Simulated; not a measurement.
# FeGe2 (I4/mcm): further runs, part 2 of 2

Earlier steps stand in the parts before.

## (3) Band structure, PBEsol, non-collinear spin, ferromagnetic start, spin-orbit coupling

File input.yaml:

```yaml
crystal:
  lattice:
    - [-2.9595565636, 2.9595565636, 2.45140301]
    - [2.9595565636, -2.9595565636, 2.45140301]
    - [2.9595565636, 2.9595565636, -2.45140301]
  atoms:
    - { symbol: Ge, position: [0.84510739, 0.34510739, 0.19021478] }
    - { symbol: Ge, position: [0.65489261, 0.84510739, 0.5] }
    - { symbol: Ge, position: [0.34510739, 0.15489261, 0.5] }
    - { symbol: Ge, position: [0.15489261, 0.65489261, 0.80978522] }
    - { symbol: Fe, position: [0.25, 0.25, 0.0], spin: 3.0, spin_axis: [3.0, 0.0, 0.0] }
    - { symbol: Fe, position: [0.75, 0.75, 0.0], spin: 3.0, spin_axis: [3.0, 0.0, 0.0] }
hamiltonian:
  xc: pbesol
  pseudopotentials: { kind: paw_fr }
magnetization:
  noncollinear: true
  spin_orbit: true
kpoints:
  mp_grid: { grid: [7, 7, 7] }
  band_path:
    path:
      - [[0.0, 0.0, 0.0], [0.0, 0.0, 0.5], [-0.5, 0.5, 0.5], [0.0, 0.0, 0.0], [0.4215205455, 0.4215205455, -0.4215205455], [0.25, 0.25, 0.25], [0.0, 0.5, 0.0], [-0.4215205455, 0.5784794545, 0.4215205455], [-0.5, 0.5, 0.5]]
      - [[0.0, 0.0, 0.5], [0.25, 0.25, 0.25]]
    npoints: 14
scf:
  occupations: { method: fermi_dirac, width: 0.05 }
  n_extra_bands: 15
output:
  forces: true
  stress: true
  eigenvalues: true
  fatbands: false
  write_density: true
  write_potential: true
  elf: true
  volumetric_format: npy
```

Potentials or basis: built-in PAW.

On the command line:

```
$ dft run input.yaml --threads 2 --pin off --max-ram 5632MiB --backend cpu --events-out ev --progress --plain --runs-dir out
```

Output:

```text
Warning: output.stress: scf.convergence.dr2_threshold = 1e-7 eV (the SCF's general default) is looser than the 6e-10 eV advised for a printed stress (1e-10 eV for each atom of the cell: 6). What an SCF threshold leaves in a stress goes as its square root, and in the free energy as the threshold itself, and one threshold admits the most on a small cell: of the crystals measured, under no hybrid functional and no lock of the moments, on runs that ended without the residual-converged pass, on stresses that held no estimate of that error, the worst erred by over 100 MPa in a component at 1e-7 eV an atom and by under 5 at 1e-10. Set scf.convergence.dr2_threshold to 6e-10 eV or tighter. The threshold is an SCF's pass mark: one that does not reach it within its budget of iterations ends unconverged, or closes short of it on a stop that the run arms, and scf.convergence.dr2_threshold's page says what that costs each kind of run
Warning: RAYON_NUM_THREADS=2 ignored (pool sized by the plan → 2); use --threads N
scf.n_extra_bands = 15 over 88 filled bands (N_el = 88.0): the run solves 103 bands
Engine: dft, x86_64-unknown-linux-gnu
Pseudopotentials: kind: paw_fr
Pseudopotential: Ge, paw_fr, valence charge 14, recommended cutoff 420 eV (normal), Ge.paw#standard-fr
Pseudopotential: Fe, paw_fr, valence charge 16, recommended cutoff 420 eV (normal), Fe.paw#standard-fr
Functional definition: PBEsol
  exchange = pbesol_x
  correlation = pbesol_c
Crystal: 6 atoms, lattice volume = 85.887 Å³
Basis set: ecut = 420 eV, 1657 PW (Γ), exchange–correlation on 72×72×72 points (8 copies of the dense FFT grid, shifted against one another)
Bands: 103, of which v1, the nominal top of the filled ones, is band 88 counted from 1 (87 counted from 0)
Symmetry: 4 space group operations + 4 with time reversal
Magnetic group: BNS 72.544 (UNI 642), of the structure as read, at distance tolerance 4.4e-5 Å
k-points: 64 of 343 (time reversal used)
Projection manifold: j_resolved (fully-relativistic pseudo-atomic orbitals)
Non-local potential: Ge, projectors of the file, l = 0: 2, l = 1: 4, l = 2: 6, l = 3: 2
Non-local potential: Fe, projectors of the file, l = 0: 3, l = 1: 4, l = 2: 6, l = 3: 2
PAW form: soft (Blöchl's): semilocal exchange-correlation on the pseudo side does not see the compensation charge
[... 53 lines left out ...]
--- Per-component energies (eV) ---
  E_band       = -781.010114
  E_kinetic    = 1157.477513
  E_local      = -12709.337838  (includes V_loc(G=0)·N_el)
  E_nonlocal   = 2115.830441
  E_hartree    = 5533.047427
  E_xc         = -538.647707
  E_vxc        = -567.770623  (∫ρ·V_xc dr)
  E_paw        = -10584.906752  (= ΣΔE_a)
  E_vpaw       = -1843.307343  (= ΣTr[D̂ρ^β])
  E_aug_tail   = 0.002526  (compensation charges beyond the density's cutoff)
  E_ewald      = -10890.824319
  E_core_change = 4.044740  (= ΣΔE_core)
  E_smearing   = -0.023524  (= −TS)
  E_closure    = -0.000000  (closes the sum)
  Σ components = -25913.337493   (vs F -25913.337493, Δ=0.00e0)
--- Forces (eV/Å), atoms counted from 1 ---
  atom   1  Ge    -0.10796391    -0.10785083     0.00000000
  atom   2  Ge    -0.10796391     0.10785083    -0.00000000
  atom   3  Ge     0.10796391    -0.10785083     0.00000000
  atom   4  Ge     0.10796391     0.10785083     0.00000000
  atom   5  Fe    -0.00000000     0.00000000    -0.00000000
  atom   6  Fe     0.00000000     0.00000000    -0.00000000
  max |Σ_I F_I| component: 2.78e-17 eV/Å
--- Stress (GPa, compression-positive) ---
       -6.144442       0.000000       0.000000
        0.000000      -6.147739       0.000000
        0.000000       0.000000      -4.043302
  P = ⅓ Tr σ = -5.4452 GPa (-54.452 kbar)
--- Band table (eV; the first three rows and the last of 64) ---
  k-point 0: bands = ["-72.3928", "-72.3558", "-70.8936", "-70.8550", "-39.5090", "-39.3548", "-38.9087", "-38.8996", "-38.1746", "-38.0745", "-37.2946", "-37.1919", "-36.9097", "-36.8875", "-36.6930", "-36.5510", "-10.0285", "-10.0262", "-10.0170", "-10.0154", "-9.9960", "-9.9953", "-9.9935", "-9.9929", "-9.9667", "-9.9643", "-9.9613", "-9.9609", "-9.9608", "-9.9598", "-9.9590", "-9.9589", "-9.4615", "-9.4586", "-9.4525", "-9.4497", "-9.4222", "-9.4194", "-9.4112", "-9.4107", "-9.4055", "-9.4051", "-9.4037", "-9.4004", "-9.3990", "-9.3954", "-9.3913", "-9.3902", "-9.3808", "-9.3783", "-9.3568", "-9.3513", "-9.3478", "-9.3472", "-9.3360", "-9.3347", "1.4204", "1.4511", "7.5440", "7.5817", "8.5242", "8.5242", "8.7069", "8.7069", "10.7226", "10.7226", "10.9185", "10.9186", "10.9466", "11.0166", "11.0464", "11.2864", "11.6164", "11.8882", "12.2680", "12.5313", "12.5426", "12.5667", "12.5740", "12.7471", "12.9596", "13.0617", "13.1134", "13.2051", "13.5007", "13.7338", "13.9237", "13.9241", "14.4819", "14.5783", "15.1265", "15.1266", "15.3834", "15.4725", "15.6386", "15.6451", "16.0768", "16.2172", "16.2177", "16.4428", "19.3480", "19.8895", "20.2260"]
  k-point 1: bands = ["-72.3928", "-72.3558", "-70.8935", "-70.8550", "-39.5090", "-39.3548", "-38.9087", "-38.8997", "-38.1746", "-38.0746", "-37.2946", "-37.1919", "-36.9097", "-36.8875", "-36.6930", "-36.5511", "-10.0279", "-10.0256", "-10.0172", "-10.0156", "-9.9979", "-9.9957", "-9.9948", "-9.9927", "-9.9664", "-9.9646", "-9.9632", "-9.9614", "-9.9607", "-9.9596", "-9.9582", "-9.9574", "-9.4608", "-9.4581", "-9.4525", "-9.4499", "-9.4232", "-9.4205", "-9.4124", "-9.4121", "-9.4066", "-9.4050", "-9.4026", "-9.4011", "-9.3966", "-9.3931", "-9.3911", "-9.3895", "-9.3781", "-9.3765", "-9.3614", "-9.3570", "-9.3438", "-9.3432", "-9.3359", "-9.3340", "1.5917", "1.6230", "7.0588", "7.0685", "8.1106", "8.2305", "8.5888", "8.7470", "10.1640", "10.4122", "10.7634", "10.9877", "11.3020", "11.3930", "11.4500", "11.6220", "11.6690", "11.9389", "12.0784", "12.2561", "12.3461", "12.5745", "12.7651", "12.8536", "12.9490", "13.0754", "13.2118", "13.4343", "13.5465", "13.9058", "13.9158", "14.4849", "14.5549", "15.0817", "15.1809", "15.6090", "15.6415", "15.7624", "15.8129", "15.8299", "16.0942", "16.3705", "16.5959", "16.6794", "18.6558", "18.9699", "19.2483"]
  k-point 2: bands = ["-72.3928", "-72.3559", "-70.8935", "-70.8550", "-39.5090", "-39.3549", "-38.9086", "-38.8998", "-38.1746", "-38.0747", "-37.2946", "-37.1921", "-36.9099", "-36.8874", "-36.6930", "-36.5511", "-10.0265", "-10.0243", "-10.0172", "-10.0153", "-10.0035", "-10.0011", "-9.9938", "-9.9917", "-9.9665", "-9.9648", "-9.9637", "-9.9609", "-9.9606", "-9.9591", "-9.9581", "-9.9576", "-9.4594", "-9.4562", "-9.4516", "-9.4494", "-9.4279", "-9.4255", "-9.4160", "-9.4142", "-9.4077", "-9.4054", "-9.4002", "-9.3990", "-9.3963", "-9.3924", "-9.3899", "-9.3858", "-9.3734", "-9.3714", "-9.3615", "-9.3577", "-9.3435", "-9.3409", "-9.3369", "-9.3331", "2.0943", "2.1281", "5.7387", "5.7521", "7.6670", "7.7623", "8.7532", "8.8426", "10.3437", "10.6069", "10.8297", "10.8529", "10.8852", "11.1803", "11.2402", "11.4368", "11.8224", "11.8317", "12.3146", "12.4277", "12.5391", "12.5544", "12.7480", "12.9109", "12.9924", "13.2203", "13.5300", "13.5871", "13.6458", "13.8699", "13.9188", "14.5508", "15.4472", "15.5211", "15.5584", "15.6381", "16.2383", "16.2929", "16.3582", "16.8939", "16.9710", "16.9878", "17.2738", "17.5264", "18.0656", "18.5584", "18.8149"]
  k-point 63: bands = ["-72.3928", "-72.3559", "-70.8935", "-70.8550", "-39.5090", "-39.3551", "-38.9085", "-38.9002", "-38.1745", "-38.0749", "-37.2946", "-37.1924", "-36.9104", "-36.8872", "-36.6929", "-36.5514", "-10.0214", "-10.0189", "-10.0164", "-10.0157", "-10.0082", "-10.0080", "-10.0056", "-10.0040", "-9.9703", "-9.9681", "-9.9628", "-9.9619", "-9.9566", "-9.9542", "-9.9536", "-9.9521", "-9.4544", "-9.4519", "-9.4454", "-9.4450", "-9.4379", "-9.4369", "-9.4326", "-9.4301", "-9.4073", "-9.4061", "-9.4038", "-9.4023", "-9.3837", "-9.3803", "-9.3742", "-9.3725", "-9.3591", "-9.3571", "-9.3568", "-9.3560", "-9.3465", "-9.3459", "-9.3434", "-9.3421", "4.2346", "4.2756", "5.3799", "5.4234", "5.7825", "5.8082", "6.8447", "6.8879", "8.4717", "8.5736", "8.6557", "8.7062", "10.7579", "10.9136", "11.6052", "11.8184", "12.1529", "12.2716", "12.7403", "12.9084", "12.9463", "13.4407", "13.5527", "13.6857", "13.8474", "13.8557", "14.3473", "14.3750", "15.0197", "15.2383", "15.2953", "15.5144", "15.5218", "15.6218", "15.7589", "16.1426", "16.9283", "17.1911", "17.6330", "17.8086", "18.2616", "18.5976", "18.7336", "18.9873", "19.0749", "19.3250", "20.0895"]
```

Wall time 4.4 min (2 threads of Intel Xeon Platinum 8259CL at 2.50GHz (Skylake/Cascade Lake), shared host); peak memory 1.8 GiB.

Results:

* Free energy: -25913.3375 eV
* Pressure: -5.4 GPa
* Largest force: 0.153 eV/Å
* Band gap on the k mesh: none (metal or under the smearing width)
* Net moment: 2.39 μB per cell
* Absolute moment: 2.97 μB per cell

Forces on the atoms (eV/Å):
```
Ge  -0.108 -0.108  0.000
Ge  -0.108  0.108  0.000
Ge   0.108 -0.108  0.000
Ge   0.108  0.108  0.000
Fe   0.000  0.000  0.000
Fe   0.000  0.000  0.000
```

Levels at the corners of the path, in eV from the Fermi level:
```csv
point,band 84,band 85,band 86,band 87,band 88,band 89,band 90,band 91,band 92,band 93
Γ,-1.78,-1.49,-1.25,-1.06,-1.06,-0.51,-0.41,0.14,0.14,0.40
X,-1.15,-1.14,-1.07,-1.05,-0.44,0.52,0.65,0.73,1.21,1.32
M,-0.54,0.02,0.13,0.44,0.53,0.53,1.22,1.23,1.37,2.65
Γ,-1.78,-1.49,-1.25,-1.06,-1.06,-0.51,-0.41,0.14,0.14,0.40
Z,-0.47,0.19,0.34,0.40,0.40,0.55,0.69,0.69,1.24,1.27
P,-1.17,-1.03,-1.03,-0.40,-0.40,0.81,0.81,1.24,1.24,1.46
N,-1.18,-0.68,-0.68,0.07,0.07,0.20,0.20,0.86,0.86,1.88
Z1,-0.47,0.19,0.34,0.40,0.40,0.55,0.69,0.69,1.24,1.27
M,-0.54,0.02,0.13,0.44,0.53,0.53,1.22,1.23,1.37,2.65
X,-1.15,-1.14,-1.07,-1.05,-0.44,0.52,0.65,0.73,1.21,1.32
P,-1.17,-1.03,-1.03,-0.40,-0.40,0.81,0.81,1.24,1.24,1.46
```

Moments on the atoms (μB; x, y, z):
```
Ge  -0.03  0.00  0.00
Ge  -0.03  0.00  0.00
Ge  -0.03  0.00  0.00
Ge  -0.03  0.00  0.00
Fe   1.26  0.00  0.00
Fe   1.26  0.00  0.00
```

Caveat: the PAW data sets come from PBE, with cores solved anew for the run's functional, which leaves a small shift of forces and pressure; the thresholds are loose for stress.
